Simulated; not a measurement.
One structure, 3 elements: AlN, AlP, AlAs

Plane-wave DFT with scalar-relativistic PAW potentials, cutoff 420 eV, Γ-centred meshes chosen by cell and gap, Gaussian smearing with energies taken to zero width. Every cell was relaxed (cell and atoms) in a run of its own, within the symmetry of its start. Functional: PBE.

All members share space group P6_3/mmc and the same sites; only the element on one set of sites changes (N, P, As). Members needn't be the stable form of their composition. Energies over the elements, where given, are against the elements' standard states in the same functional (H₂, N₂, O₂ and halogens uncorrected, Hg as a solid). The first member:

Space group P6_3/mmc (No. 194). a = 3.314 Å, b = 3.314 Å, c = 4.187 Å, α = 90.00°, β = 90.00°, γ = 120.00°
```json
{"atom": "Al", "site": "2d", "symmetry": "-6m2", "x": "0.3333", "y": "0.6667", "z": "0.7500"}
{"atom": "N", "site": "2c", "symmetry": "-6m2", "x": "0.3333", "y": "0.6667", "z": "0.2500"}
```

Question: How do size, gap and binding change down the group?

Answer:
```csv
compound,V (Å³/atom),a (Å),c (Å),gap on mesh (eV),energy over elements (eV/atom)
AlN,9.96,3.314,4.187,3.25,-1.255
AlP,19.89,4.084,5.508,0.00,-0.353
AlAs,22.52,4.261,5.728,0.00,-0.205
```

Over the series the volume grows at each step down the group; a gap opens only for N (gaps under about 0.1 eV aren't resolved; a zero can be real, or an error of the semilocal functional, which closes small gaps); binding against the elements weakens. Less electronegative, larger anions gain less from charge transfer and lattice energy, in line with the weaker binding.

Cost: 7 timed runs behind this took 1.9 s to 1.7 min of wall time each (median 8 s), on one thread of Arm Neoverse V1 or Intel Xeon at 2.5 GHz (Skylake/Cascade Lake), where recorded. Launch command of the longest: `dft run input.yaml --threads 1 --pin off --max-ram 2560MiB --backend cpu --events-out ev --progress --plain --runs-dir out`. Some hosts were shared, and the program was a development build.
